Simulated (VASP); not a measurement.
# HCl (Imm2) in VASP: notebook

The runs below take HCl through single point, relaxation of cell and atoms, with LDA.

Program: VASP 6.6.1. These are calculated values, not measurements. Logs are shortened: lines on timing, memory, paths and dates and some standing lists are left out, and cuts for length are marked.

### 1 Starting point

It takes space group Imm2 (No. 44, orthorhombic). Conventional cell: a = 4.251 Å, b = 5.748 Å, c = 4.344 Å, α = 90.00°, β = 90.00°, γ = 90.00°. H (site symmetry mm2) has 1 Cl at 1.28 Å as nearest neighbours. Around Cl (site symmetry mm2) lie 1 H at 1.28 Å.

The cell comes from a database or a generator and needn't be the stable form of this composition.

### 2 Single point, LDA

INCAR

```
  PREC = Accurate
  ENCUT = 520
  EDIFF = 1E-7
  ISMEAR = 0
  SIGMA = 0.1
  LREAL = False
  LASPH = True
  NELM = 100
  ALGO = Normal
  ISIF = 2
  LWAVE = False
  LCHARG = False
  NBANDS = 11
```

KPOINTS

```
Automatic mesh
0
Gamma
  6 6 6
```

POSCAR

```
HCl
1.0
   -2.1253690000      2.8741810000      2.1719040000
    2.1253690000     -2.8741810000      2.1719040000
    2.1253690000      2.8741810000     -2.1719040000
H Cl
1 1
Direct
    0.6865240000      0.6865240000      0.0000000000
    0.9814760000      0.9814760000      0.0000000000
```

Potentials or basis: VASP PAW LDA potentials, release 64 (H, Cl).

Launch:

```console
$ cat potpaw_LDA.64/H/POTCAR potpaw_LDA.64/Cl/POTCAR > POTCAR
$ mpirun -np 1 vasp_std > vasp.out
```

OUTCAR:

```text
PREC = Accurate
   ENCUT = 520
   EDIFF = 1E-7
   ISMEAR = 0
   LREAL = False
   LASPH = True
   NELM = 100
   ISIF = 2

 ion  position               nearest neighbor table
   1  0.687  0.687  0.000-   2 1.28
   2  0.981  0.981  0.000-   1 1.28

  LATTYP: Found a body centered orthorhombic cell.
 ALAT       =     4.2507380000
 B/A-ratio  =     1.0218950215
 C/A-ratio  =     1.3523209382

  Lattice vectors:

 A1 = (  -2.1253690000,  -2.8741810000,   2.1719040000)
 A2 = (   2.1253690000,  -2.8741810000,  -2.1719040000)
 A3 = (   2.1253690000,   2.8741810000,   2.1719040000)

Analysis of symmetry for initial positions (statically):
=====================================================================
 Subroutine PRICEL returns:
 Original cell was already a primitive cell.

 Routine SETGRP: Setting up the symmetry group for a
 body centered orthorhombic supercell.

 Subroutine GETGRP returns: Found  4 space group operations
 (whereof  4 operations were pure point group operations)
 out of a pool of  8 trial point group operations.

The static configuration has the point symmetry C_2v.

Analysis of symmetry for dynamics (positions and initial velocities):
=====================================================================
 Subroutine PRICEL returns:
 Original cell was already a primitive cell.

 Routine SETGRP: Setting up the symmetry group for a
 body centered orthorhombic supercell.

 Subroutine GETGRP returns: Found  4 space group operations
 (whereof  4 operations were pure point group operations)
 out of a pool of  8 trial point group operations.

The dynamic configuration has the point symmetry C_2v.

 Subroutine INISYM returns: Found  4 space group operations
 (whereof  4 operations are pure point group operations),
 and found     1 'primitive' translations

----------------------------------------------------------------------------------------

                                     Primitive cell

  volume of cell :      53.0700

  direct lattice vectors                    reciprocal lattice vectors
    -2.125369000  2.874181000  2.171904000     0.000000000  0.173962600  0.230212753
     2.125369000 -2.874181000  2.171904000     0.235253267  0.000000000  0.230212753
     2.125369000  2.874181000 -2.171904000     0.235253267  0.173962600  0.000000000

  length of vectors
     4.182735563  4.182735563  4.182735563     0.288549646  0.329153477  0.292586886

  position of ions in fractional coordinates (direct lattice)
     0.686524000  0.686524000  0.000000000
     0.981476000  0.981476000  0.000000000

  ion indices of the primitive-cell ions
   primitive index   ion index
                 1           1
                 2           2

----------------------------------------------------------------------------------------

 KPOINTS: Automatic mesh

Automatic generation of k-mesh.
 Grid dimensions read from file:
 generate k-points for:    6    6    6

 Generating k-lattice:

  Cartesian coordinates                     Fractional coordinates (reciprocal lattice)
     0.000000000  0.028993767  0.038368792     0.166666667 -0.000000000  0.000000000
     0.039208878  0.000000000  0.038368792     0.000000000  0.166666667  0.000000000
     0.039208878  0.028993767  0.000000000     0.000000000 -0.000000000  0.166666667

  Length of vectors
     0.048091608  0.054858913  0.048764481

  Shift w.r.t. Gamma in fractional coordinates (k-lattice)
     0.000000000  0.000000000  0.000000000

 Subroutine IBZKPT returns following result:
 ===========================================

 Found     46 irreducible k-points:

 Following reciprocal coordinates:
            Coordinates               Weight
  0.000000  0.000000  0.000000      1.000000
  0.166667  0.000000  0.000000      4.000000
  0.333333  0.000000 -0.000000      4.000000
  0.500000  0.000000  0.000000      2.000000
  0.000000  0.166667  0.000000      4.000000
  0.166667  0.166667 -0.000000      8.000000
[... 16 lines left out ...]
 -0.166667  0.166667  0.166667      2.000000
  0.166667  0.333333  0.166667      4.000000
 [... further k-points ...]
   k-points           NKPTS =     46   k-points in BZ     NKDIM =     46   number of bands    NBANDS=     11
   number of dos      NEDOS =    301   number of ions     NIONS =      2
   total plane-waves  NPLWV =  32768
   dimension x,y,z NGX =    32 NGY =   32 NGZ =   32
   dimension x,y,z NGXF=    64 NGYF=   64 NGZF=   64
   ions per type =               1   1
   NGX,Y,Z   is equivalent  to a cutoff of  12.72, 12.72, 12.72 a.u.
   NGXF,Y,Z  is equivalent  to a cutoff of  25.44, 25.44, 25.44 a.u.
 SYSTEM =  unknown system
   PREC   = accura    normal or accurate (medium, high low for compatibility)
   ISTART =      0    job   : 0-new  1-cont  2-samecut
   ICHARG =      2    charge: 1-file 2-atom 10-const
   ISPIN  =      1    spin polarized calculation?
   LNONCOLLINEAR =      F non collinear calculations
   LSORBIT =      F    spin-orbit coupling
   LASPH  =      T    aspherical Exc in radial PAW
   ENCUT  =  520.0 eV  38.22 Ry    6.18 a.u.   7.78  7.78  7.78*2*pi/ulx,y,z
   NELM   =    100;   NELMIN=  2; NELMDL= -5     # of ELM steps
   EDIFF  = 0.1E-06   stopping-criterion for ELM
   LREAL  =      F    real-space projection
   EDIFFG = 0.1E-05   stopping-criterion for IOM
   NSW    =      0    number of steps for IOM
   IBRION =     -1    ionic relax: 0-MD 1-quasi-New 2-CG
   NFREE  =      0    steps in history (QN), initial steepest desc. (CG)
   ISIF   =      2    stress and relaxation
   ISYM   =      2    0-nonsym 1-usesym 2-fastsym
   POTIM  = 0.5000    time-step for ionic-motion
   TEBEG  =    0.0;   TEEND  =   0.0 temperature during run
   PSTRESS=    0.0 pullay stress
   NELECT =       8.0000    total number of electrons
   NUPDOWN=      -1.0000    fix difference up-down
   EMIN   =  10.00;   EMAX   =-10.00  energy-range for DOS
   EFERMI =   0.00;   METHOD = LEGACY
   ISMEAR =     0;   SIGMA  =   0.10  broadening in eV -4-tet -1-fermi 0-gaus
   EFERMI_NEDOS =   21; number of points for ismear=-14 and -15
   IALGO  =     38    algorithm
   IMIX   =      4    mixing-type and parameters
     AMIX     =   0.40;   BMIX     =  1.00
     AMIX_MAG =   1.60;   BMIX_MAG =  1.00
  volume/ion in A,a.u.               =      26.53       179.07
  Fermi-wavevector in a.u.,A,eV,Ry     =   0.871275  1.646471 10.328451  0.759120
  Thomas-Fermi vector in A             =   1.990359
   LORBIT       =      0    0 simple, 1 ext, 2 COOP (PROOUT), +10 PAW based schemes
   GGA     = CA    functional components
   LHFCALC =     F    Hartree Fock is set to
   AEXX    =    0.0000 exact exchange contribution
   IVDW    =     0    specifies the selected vdW correction
   LEPSILON=     F    determine dielectric tensor
   LRPA    =     F    only Hartree local field effects (RPA)
 non-spin polarized calculation
 Gauss-broadening in eV      SIGMA  =   0.10
  energy-cutoff  :      520.00
  volume of cell :       53.07
 maximum number of plane-waves:      1442
   NGX = 15   NGY = 15   NGZ = 15

 number of electron       7.9999999 magnetization

 Free energy of the ion-electron system (eV)
  ---------------------------------------------------
  ext. energy  EPLUGINS =         0.00000000
  ---------------------------------------------------
  free energy    TOTEN  =        -6.44827774 eV

  energy without entropy =       -6.44827774  energy(sigma->0) =       -6.44827774

 E-fermi :  -3.6121     XC(G=0):  -6.5683

 val. band max:       -4.0275571508   @ k =   0.0000   0.0000   0.0000
 cond. band min:       0.7970910416   @ k =   0.0000   0.0000   0.0000
 fundamental gap:      4.8246481924
 Fermi energy:        -3.6121030280

 k-point     1 :       0.0000    0.0000    0.0000
  band No.  band energies     occupation
      1     -17.6695      2.00000
      2      -7.7255      2.00000
      3      -4.0366      2.00000
      4      -4.0276      2.00000
      5       0.7971      0.00000
      6       4.6239      0.00000
      7       7.6079      0.00000
      8       8.5000      0.00000
      9       9.4110      0.00000
     10      10.4770      0.00000
     11      11.0233      0.00000

 k-point     2 :       0.1667    0.0000    0.0000
  band No.  band energies     occupation
      1     -17.6306      2.00000
      2      -7.9204      2.00000
      3      -4.1704      2.00000
      4      -4.0655      2.00000
      5       1.4641      0.00000
      6       4.6851      0.00000
      7       7.2081      0.00000
      8       8.3513      0.00000
      9       9.3503      0.00000
     10       9.5916      0.00000
     11      12.1131      0.00000

 k-point     3 :       0.3333    0.0000   -0.0000
  band No.  band energies     occupation
      1     -17.5504      2.00000
      2      -8.2898      2.00000
      3      -4.3812      2.00000
      4      -4.1390      2.00000
      5       3.0401      0.00000
      6       4.5944      0.00000
      7       6.9043      0.00000
      8       7.5816      0.00000
      9       8.6388      0.00000
     10      10.6804      0.00000
     11      11.2333      0.00000

 k-point     4 :       0.5000    0.0000    0.0000
  band No.  band energies     occupation
      1     -17.5092      2.00000
      2      -8.4660      2.00000
      3      -4.4684      2.00000
      4      -4.1747      2.00000
      5       4.0839      0.00000
      6       4.7356      0.00000
      7       6.3071      0.00000
      8       7.2694      0.00000
      9       8.3378      0.00000
     10      10.9601      0.00000
     11      12.1900      0.00000
[... 239 lines left out ...]
 k-point    22 :       0.3333    0.1667    0.1667
  band No.  band energies     occupation
      1     -17.4854      2.00000
      2      -8.4058      2.00000
      3      -4.5789      2.00000
      4      -4.4683      2.00000
      5       4.7491      0.00000
      6       5.2780      0.00000
      7       5.4224      0.00000
      8       6.7240      0.00000
      9       8.8690      0.00000
     10      10.6644      0.00000
     11      11.4134      0.00000

 k-point    23 :      -0.1667    0.1667    0.1667
  band No.  band energies     occupation
      1     -17.5993      2.00000
      2      -7.7671      2.00000
      3      -4.5957      2.00000
      4      -4.2525      2.00000
      5       1.5695      0.00000
      6       4.8354      0.00000
      7       6.9893      0.00000
      8       8.2497      0.00000
      9       8.3926      0.00000
     10      10.8504      0.00000
     11      12.6283      0.00000

 k-point    24 :       0.1667    0.3333    0.1667
  band No.  band energies     occupation
      1     -17.4777      2.00000
      2      -8.3887      2.00000
      3      -4.6904      2.00000
      4      -4.4540      2.00000
      5       4.6049      0.00000
      6       4.8962      0.00000
      7       5.8489      0.00000
      8       6.7952      0.00000
      9       8.9058      0.00000
     10      10.9821      0.00000
     11      12.2357      0.00000

 [... further k-points ...]

------------------------ aborting loop because EDIFF is reached ----------------------------------------

  FORCE on cell =-STRESS in cart. coord.  units (eV):
  Direction    XX          YY          ZZ          XY          YZ          ZX
  --------------------------------------------------------------------------------------
  -------------------------------------------------------------------------------------
  Total       -0.2799799     -0.3783655      0.2568786      0.0000000      0.0000000      0.0000000
  in kB       -8.4525627    -11.4228116      7.7551364      0.0000000      0.0000000      0.0000000
  external PRESSURE =      -4.0400793 kB  Pullay stress =       0.0000000 kB

 VOLUME and BASIS-vectors are now :
 -----------------------------------------------------------------------------
  energy-cutoff  :      520.00
  volume of cell :       53.07
      direct lattice vectors                 reciprocal lattice vectors
    -2.125369000  2.874181000  2.171904000     0.000000000  0.173962600  0.230212753
     2.125369000 -2.874181000  2.171904000     0.235253267  0.000000000  0.230212753
     2.125369000  2.874181000 -2.171904000     0.235253267  0.173962600  0.000000000

 POSITION                                       TOTAL-FORCE (eV/Angst)
 -----------------------------------------------------------------------------------
      0.00000      0.00000      2.98213         0.000000      0.000000     -0.373068
      0.00000      0.00000      4.26334        -0.000000     -0.000000      0.373068
 -----------------------------------------------------------------------------------
    total drift:                                0.000002      0.000002     -0.000301

  FREE ENERGIE OF THE ION-ELECTRON SYSTEM (eV)
  ---------------------------------------------------
  free  energy   TOTEN  =        -6.4482777353 eV

  energy  without entropy=       -6.4482777352  energy(sigma->0) =       -6.44827774
```

It took 16 s on 1 thread of Intel Xeon Platinum 8488C (Sapphire Rapids), shared host; peak memory 0.15 GiB.

What came out:

- Free energy: -6.4483 eV
- Pressure: -0.4 GPa
- Largest force: 0.373 eV/Å
- Band gap on the k mesh: 4.82 eV, direct

Forces on the atoms (eV/Å):
```
H    0.000  0.000 -0.373
Cl   0.000  0.000  0.373
```

Levels at points of the mesh, in eV from the valence-band top:
```tsv
k point	band 2	band 3	band 4	band 5	band 6	band 7
(0.00, 0.00, 0.00)	-3.70	-0.01	0.00	4.82	8.65	11.64
(0.50, 0.00, 0.00)	-4.44	-0.44	-0.15	8.11	8.76	10.33
(0.00, 0.50, 0.00)	-4.37	-0.63	-0.38	8.00	9.05	9.41
(0.50, 0.50, 0.00)	-3.80	-1.12	-0.10	5.70	10.09	10.40
(0.50, 0.50, 0.50)	-3.97	-1.01	-0.41	5.44	9.00	11.49
```

A k mesh can miss the band edges. LDA gaps usually lie below the measured ones, often by a third to a half.

### 3 Single point, LDA

This run uses another cell than the first one, of 16.24 Å³/atom, 0.612 times its volume.

INCAR

```
ALGO = Normal
EDIFF = 1E-6
ENCUT = 520
GGA = CA
ISIF = 2
ISMEAR = 0
LASPH = T
LCHARG = T
LELF = T
LREAL = F
LVHAR = T
LWAVE = F
NBANDS = 11
NELM = 100
PREC = Accurate
SIGMA = 0.02
```

KPOINTS

```
k-points
0
Gamma
  8 8 8
```

POSCAR

```
HCl
1.0
   -1.8037776784      1.8035689306      2.4953680971
    1.8037776784     -1.8035689306      2.4953680971
    1.8037776784      1.8035689306     -2.4953680971
H Cl
1 1
Direct
    0.7029663459      0.7029663459      0.0000000000
    0.9650336541      0.9650336541      0.0000000000
```

Potentials or basis: VASP PAW LDA potentials, release 64 (H, Cl).

Launch:

```console
$ cat potpaw_LDA.64/H/POTCAR potpaw_LDA.64/Cl/POTCAR > POTCAR
$ mpirun -np 1 vasp_std > vasp.out
```

Wall time 35 s (1 thread of Intel Xeon Platinum 8175M at 2.50GHz (Skylake/Cascade Lake), shared host); peak memory 0.15 GiB.

The run converged. Its results:

```yaml
Free_energy: -6.6264 eV
Pressure: -0.3 GPa
Largest_force: 0.084 eV/Å
Band_gap_on_the_k_mesh: 4.56 eV, indirect (least direct gap 4.78 eV)
```

Forces in eV/Å, atoms in the order of the input:
```
H    0.000  0.000  0.084
Cl   0.000  0.000 -0.084
```

Stress tensor (GPa, compression positive):
```
-0.11  0.00  0.00
 0.00 -0.11  0.00
 0.00  0.00 -0.61
```

Levels at points of the mesh, in eV from the valence-band top:
```csv
k point,band 1,band 2,band 3,band 4,band 5,band 6,band 7,band 8,band 9
"(0.00, 0.00, 0.00)",-14.75,-3.52,0.00,0.00,4.78,10.81,11.70,11.71,13.15
"(0.50, 0.00, 0.00)",-14.09,-5.15,-1.45,-0.39,6.83,8.80,11.53,11.70,16.02
"(0.00, 0.50, 0.00)",-14.09,-5.15,-1.45,-0.39,6.83,8.80,11.53,11.70,16.02
"(0.50, 0.50, 0.00)",-13.94,-4.44,-2.67,-0.83,5.06,8.34,13.76,13.97,17.42
"(0.50, 0.50, 0.50)",-13.76,-5.80,-1.09,-1.09,4.56,9.05,13.45,17.25,17.25
```

(Part 1 of 2 ends here.)
